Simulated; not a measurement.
# Energy landscape near a BiF₃ structure

Level of theory: DFT PBE, scalar-relativistic, plane waves, PAW.

Cutoff 420 eV; k points 8×8×8 on the computed 4-atom cell (Γ-centred); Gaussian smearing, width 0.02 eV; no spin polarisation.

Reference cell:

```
Bi F
1.0
     0.00000    2.89265    2.89265
     2.89265    0.00000    2.89265
     2.89265    2.89265    0.00000
Bi F
1 3
Direct
  0.00000 0.00000 0.00000
  0.50000 0.50000 0.50000
  0.25000 0.25000 0.25000
  0.75000 0.75000 0.75000
```

Each variant moves atoms of this cell by the vectors given, if any (Å), and then applies a symmetric strain (tensor components, Cartesian axes). The reference cell isn't relaxed at this level. Energies are per atom at zero smearing, counted from the lowest variant. Pressure is positive in compression.

1. strain (xx yy zz yz xz xy, %) -1.00 -5.90 -3.87 0.47 3.00 -0.10; moves: Bi1 (0.024, 0.054, 0.084); F2 (0.045, -0.042, -0.106); F3 (-0.072, 0.028, -0.047); F4 (0.003, -0.040, 0.069)
2. strain (xx yy zz yz xz xy, %) -0.19 -0.19 -0.19 1.00 -1.00 -1.00; moves: F3 (0.082, -0.082, -0.082); F4 (-0.082, 0.082, 0.082)
3. strain (xx yy zz yz xz xy, %) 2.10 2.10 2.10 0.00 0.00 0.00
4. no strain; moves: F3 (0.021, -0.185, -0.126)
5. strain (xx yy zz yz xz xy, %) 3.03 3.30 2.57 0.50 0.14 0.22; moves: Bi1 (-0.009, 0.186, 0.019); F2 (0.130, -0.028, 0.027); F3 (-0.104, -0.156, -0.013); F4 (-0.017, -0.003, -0.033)
6. strain (xx yy zz yz xz xy, %) -2.48 -2.33 -2.58 0.50 0.43 -0.23; moves: Bi1 (0.048, 0.026, 0.023); F2 (-0.049, 0.047, -0.050); F3 (-0.082, -0.005, -0.060); F4 (0.083, -0.068, 0.087)
7. strain (xx yy zz yz xz xy, %) 1.43 1.43 -7.57 0.00 0.00 0.00; moves: Bi1 (0.000, 0.000, -0.165); F2 (0.000, 0.000, 0.105); F3 (0.000, 0.000, 0.030); F4 (0.000, 0.000, 0.030)

| result | ΔE (meV/atom) | P (GPa) | largest force (eV/Å) | gap on mesh (eV) |
| --- | --- | --- | --- | --- |
| A | 48.4 | -6.10 | 1.05 | 3.57 |
| B | 0.0 | 9.37 | 0.53 | 4.53 |
| C | 37.6 | 2.68 | 0.81 | 4.00 |
| D | 80.5 | 13.22 | 1.58 | 4.34 |
| E | 26.7 | -6.77 | 0.00 | 3.69 |
| F | 112.2 | 21.33 | 0.99 | 4.58 |
| G | 43.0 | 1.49 | 1.23 | 3.93 |

Q: Which variant gave which result?

A: A is 5, B is 7, C is 2, D is 6, E is 3, F is 1, G is 4.

Spin-orbit coupling is left out, which matters for the bands of heavy elements.

Run times: 7 timed runs behind this (PBE single point; inputs of 4 atoms) needed 4.4 to 46 s of wall time each (median 37 s), on one thread (processor not recorded). Launch command: `dft run input.yaml --threads 1 --pin off --max-ram 1331MiB --backend cpu --events-out ev --progress --plain --runs-dir out`. The program was a development build.
